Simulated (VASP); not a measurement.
# TiO (P-62m) in VASP: notebook, part 2 of 2

VASP 6.6.1. The steps go on from the part before.

**4. Optical spectrum, BLYP+D3**

INCAR reads:

```
SYSTEM = TiO
PREC = Accurate
ENCUT = 500
EDIFF = 1E-6
ISMEAR = -5
SIGMA = 0.05
LREAL = .False.
LASPH = .True.
NELM = 60
ALGO = Normal
ISIF = 2
LWAVE = .False.
LCHARG = .False.
GGA = B5
ALDAX = 1.0
AGGAX = 1.0
AGGAC = 1.0
ALDAC = 0.0
IVDW = 11
VDW_S6 = 1.0
VDW_S8 = 1.682
VDW_SR = 1.094
VDW_SR8 = 1.0
LOPTICS = .True.
NBANDS = 47
NEDOS = 2000
CSHIFT = 0.05
ISYM = 1
```

KPOINTS reads:

```
Automatic mesh
0
Gamma
  6 6 9
  0 0 0
```

POSCAR reads:

```
TiO
1.0
    4.9890877720      0.0000000000      0.0000000000
   -2.4945438860      4.3206767523      0.0000000000
    0.0000000000      0.0000000000      2.8733134400
Ti O
3 3
Direct
    0.0000000000      0.0000000000      0.0000000000
    0.3333333333      0.6666666667      0.5000000000
    0.6666666667      0.3333333333      0.5000000000
    0.0000000000      0.3944407600      0.0000000000
    0.3944407600      0.0000000000      0.0000000000
    0.6055592400      0.6055592400      0.0000000000
```

Potentials or basis: VASP PAW PBE potentials, release 64 (Ti, O).

Launch:

```bash
$ cat potpaw_PBE.64/Ti/POTCAR potpaw_PBE.64/O/POTCAR > POTCAR
$ mpirun -np 1 vasp_std > vasp.out
```

OUTCAR:

```text
SYSTEM = TiO
   PREC = Accurate
   ENCUT = 500
   EDIFF = 1E-6
   ISMEAR = -5
   LREAL = .False.
   LASPH = .True.
   NELM = 60
   ISIF = 2
   GGA = B5
   IVDW = 11
   ISYM = 1
 IVDW          = 11

 ion  position               nearest neighbor table
   1  0.000  0.000  0.000-   5 1.97   4 1.97   6 1.97
[... 940 lines left out ...]
  FORCE on cell =-STRESS in cart. coord.  units (eV):
  Direction    XX          YY          ZZ          XY          YZ          ZX
  --------------------------------------------------------------------------------------
  -------------------------------------------------------------------------------------
  Total       1.39618     1.39618     0.33601     0.00000     0.00000     0.00000
  in kB      36.11572    36.11572     8.69172     0.00000     0.00000     0.00000
  external pressure =       26.97 kB  Pullay stress =        0.00 kB

 VOLUME and BASIS-vectors are now :
 -----------------------------------------------------------------------------
  energy-cutoff  :      500.00
  volume of cell :       61.94
      direct lattice vectors                 reciprocal lattice vectors
     4.989087772  0.000000000  0.000000000     0.200437444  0.115722612  0.000000000
    -2.494543886  4.320676752  0.000000000     0.000000000  0.231445224  0.000000000
     0.000000000  0.000000000  2.873313440     0.000000000  0.000000000  0.348030252

 POSITION                                       TOTAL-FORCE (eV/Angst)
 -----------------------------------------------------------------------------------
      0.00000      0.00000      0.00000         0.000000     -0.000000      0.000000
     -0.00000      2.88045      1.43666         0.000000      0.000000      0.000000
      2.49454      1.44023      1.43666         0.000000      0.000000      0.000000
     -0.98395      1.70425      0.00000         0.002061     -0.003570     -0.000000
      1.96790      0.00000      0.00000        -0.004123      0.000000      0.000000
      1.51059      2.61643      0.00000         0.002061      0.003570      0.000000
 -----------------------------------------------------------------------------------
    total drift:                                0.000002      0.000003      0.000000

  FREE ENERGIE OF THE ION-ELECTRON SYSTEM (eV)
  ---------------------------------------------------
  free  energy   TOTEN  =       -52.9635626584 eV

  energy  without entropy=      -52.9635626584  energy(sigma->0) =      -52.96356266
```

OSZICAR:

```text
N       E                     dE             d eps       ncg     rms          rms(c)
DAV:   1     0.232979848417E+03    0.23298E+03   -0.10580E+04  3514   0.612E+02
DAV:   2    -0.325895183878E+02   -0.26557E+03   -0.22425E+03  3297   0.188E+02
DAV:   3    -0.612251790098E+02   -0.28636E+02   -0.27423E+02  3666   0.694E+01
DAV:   4    -0.616372826072E+02   -0.41210E+00   -0.41115E+00  3640   0.829E+00
DAV:   5    -0.616397799414E+02   -0.24973E-02   -0.24972E-02  3615   0.656E-01    0.359E+01
DAV:   6    -0.508184511665E+02    0.10821E+02   -0.13117E+01  4305   0.281E+01    0.133E+01
DAV:   7    -0.507318752557E+02    0.86576E-01   -0.42587E+00  4209   0.149E+01    0.121E+01
DAV:   8    -0.500879646268E+02    0.64391E+00   -0.17110E+00  4029   0.754E+00    0.807E+00
DAV:   9    -0.499688844067E+02    0.11908E+00   -0.17528E-01  3931   0.399E+00    0.232E+00
DAV:  10    -0.499329867845E+02    0.35898E-01   -0.43150E-02  3683   0.205E+00    0.488E-01
DAV:  11    -0.499340647006E+02   -0.10779E-02   -0.42874E-03  3703   0.370E-01    0.265E-01
DAV:  12    -0.499339001837E+02    0.16452E-03   -0.14487E-03  3641   0.220E-01    0.878E-02
DAV:  13    -0.499338736400E+02    0.26544E-04   -0.99697E-05  3675   0.508E-02    0.192E-02
DAV:  14    -0.499338719192E+02    0.17209E-05   -0.88408E-06  3570   0.129E-02    0.348E-03
DAV:  15    -0.499338721138E+02   -0.19462E-06   -0.53420E-07  2873   0.389E-03
   1 F= -.52963563E+02 E0= -.52963563E+02  d E =0.000000E+00
```

stdout:

```text
POSCAR found type information on POSCAR TiO
 POSCAR found :  2 types and       6 ions
 scaLAPACK will be used
 -----------------------------------------------------------------------------
|                                                                             |
[... 39 lines left out ...]
|     means of the tetrahedron method is not supported for metallic           |
|     systems. VASP will skip the calculation of the optical properties.      |
|     Please rerun with ISMEAR > -4.                                          |
|                                                                             |
 -----------------------------------------------------------------------------
```

Hardware: 1 thread of Intel Xeon 6975P-C (Granite Rapids), shared host.

Results:

```
Free energy                : -52.9636 eV
Pressure                   : 2.7 GPa
Largest force              : 0.004 eV/Å
Band gap on the k mesh     : none (metal or under the smearing width)
Dispersion energy per atom : -0.505 eV
```

Forces on the atoms (eV/Å):
```
Ti   0.000  0.000  0.000
Ti   0.000  0.000  0.000
Ti   0.000  0.000  0.000
O    0.002 -0.004  0.000
O   -0.004  0.000  0.000
O    0.002  0.004  0.000
```

Levels at points of the mesh, in eV from the Fermi level:
| k point | band 13 | band 14 | band 15 | band 16 | band 17 | band 18 |
| --- | --- | --- | --- | --- | --- | --- |
| (0.00, 0.00, 0.00) | -3.30 | -0.85 | -0.79 | -0.79 | 0.28 | 0.28 |
| (0.50, 0.00, 0.00) | -2.45 | -1.97 | -1.72 | 0.34 | 0.86 | 1.03 |

Caveat: the PAW data sets were made with another functional, which shifts forces and pressure a little; semilocal functionals often make such compounds metallic where correlation or magnetic order opens a gap, which also shifts bond lengths; pairwise dispersion overbinds metals, which lowers pressure and volume; tetrahedron occupations give inexact forces and stress in metals.

**5. Summary**

```tsv
task	level	potentials or basis	cell	cutoff (eV)	smearing	other keys	gap on the mesh (eV)	pressure (GPa)	largest force (eV/Å)
density of states	vdW-DF-cx	VASP PAW PBE potentials, release 64 (Ti_pv, O)	volume scaled by 0.88	520	tetrahedron	-	none	35.5	0.52
band structure	PBE+TS	VASP PAW PBE potentials, release 64 (Ti_pv, O)	atoms moved at random, drawn with an rms of 0.02 Å	520	gaussian 0.05 eV	-	-	-6.5	0.46
optical spectrum	BLYP+D3	VASP PAW PBE potentials, release 64 (Ti, O)	as given	500	tetrahedron	ISYM = 1	none	2.7	-
```

Alike in all rows: no spin polarisation; k mesh 6 × 6 × 9.

Caveats: semilocal functionals often make such compounds metallic where correlation or magnetic order opens a gap, which also shifts bond lengths; the PAW data sets were made with another functional, which shifts forces and pressure a little (some runs); tetrahedron occupations give inexact forces and stress in metals (some runs); pairwise dispersion overbinds metals, which lowers pressure and volume (some runs); atom-pairwise D2, TS and ULG terms overbind metals (some runs).

Absolute energies hang on the potentials; compare differences alone.
